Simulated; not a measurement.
# SrCd: zone-centre modes

These are results of an electronic-structure code, DFT PBEsol, scalar-relativistic, plane waves, PAW, not measurements. Settings: 420 eV plane-wave cutoff, Γ-centred 10×10×10 mesh, Fermi-Dirac smearing of 0.15 eV. No spin polarisation. Phonons by linear response, acoustic sum rule imposed.

Equilibrium structure at this level:
```yaml
crystal:
  lattice:
    - [3.98353, 0.00000, 0.00000]
    - [0.00000, 3.98353, 0.00000]
    - [0.00000, 0.00000, 3.98353]
  atoms:
    - { symbol: Sr, position: [0.50000, 0.50000, 0.50000] }
    - { symbol: Cd, position: [0.00000, 0.00000, 0.00000] }
```

In a metal, frequencies and elastic constants depend on the k mesh and the smearing, soft modes and shear constants most.

Optical modes at Γ; i marks an imaginary frequency:
| frequency (cm⁻¹) | degeneracy |
| --- | --- |
| 105 | 3 |

All 3 optical modes at Γ are real: no displacement of atoms at fixed cell lowers the energy to second order. Strains and modes at other wave vectors aren't tested by this run.

A run of the PBEsol phonon calculation behind this took 48 s of wall time on one thread of Arm Neoverse V1, with a peak memory of 0.64 GiB. The host was shared, and the program was a development build.
